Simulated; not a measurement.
The system is In2Se3.

```
In Se
1.0
     3.97541    0.00000    0.00000
     1.98610    3.44403    0.00000
     0.01644    0.02833    9.86408
In Se
2 3
Direct
  0.66685 0.66583 0.18963
  0.33315 0.33417 0.81037
  0.66656 0.66882 0.67635
  0.33344 0.33118 0.32365
  0.00000 0.00000 0.00000
```

The cell comes from a database or a generator and needn't be the stable form of this composition.

Base run:

| Quantity | Value |
| --- | --- |
| Program | unnamed code |
| Functional | PBEsol |
| Potentials or basis | built-in PAW |
| Cutoff | 420 eV |
| Density cutoff | 1680 eV |
| k mesh | 8 × 8 × 3 |
| Occupations | fermi-dirac, width 0.05 eV |
| Spin | spin-orbit coupling, no magnetisation |

Its results: band gap on the k mesh 0.16 eV, indirect (least direct gap 0.49 eV); pressure -1.0 GPa; largest force 0.129 eV/Å.

Question: After a change of settings the same cell gave: band gap on the k mesh 0.52 eV, indirect (least direct gap 0.89 eV); pressure -0.1 GPa; largest force 0.021 eV/Å. Which change was it?
A. k mesh from 8 × 8 × 3 to 6 × 6 × 3
B. functional from PBEsol to r2SCAN; cutoff from 420 eV to 500 eV; density cutoff from 1680 eV to 2000 eV; spin from spin-orbit coupling, no magnetisation to no spin polarisation; potential files from those of the base run to others of the same set
C. functional from PBEsol to LDA; spin from spin-orbit coupling, no magnetisation to no spin polarisation; potential files from those of the base run to others of the same set
D. spin from spin-orbit coupling, no magnetisation to no spin polarisation; potential files from those of the base run to others of the same set

Answer: B.

Caveats: the PAW data sets come from PBE, with cores solved anew for the run's functional, which leaves a small shift of forces and pressure; spin-orbit coupling is left out, which moves the levels of the heavy elements (some runs).

Not every run made on this cell is shown here.

Wall times with 5 atoms in the input: PBEsol band structure, 34 s on one thread; LDA band structure, 42 s on one thread; r2SCAN band structure, 90 s on 2 threads; PBEsol band structure with spin-orbit coupling (2 runs), 4.5 to 5.3 min each on 2 threads. They ran on various Arm Neoverse and Intel Xeon processors. Launch command of the longest: `dft run input.yaml --threads 2 --pin off --max-ram 5632MiB --backend cpu --events-out ev --progress --plain --runs-dir out`. The times give a sense of scale, and aren't a controlled comparison. The hosts were shared, and the program was a development build.
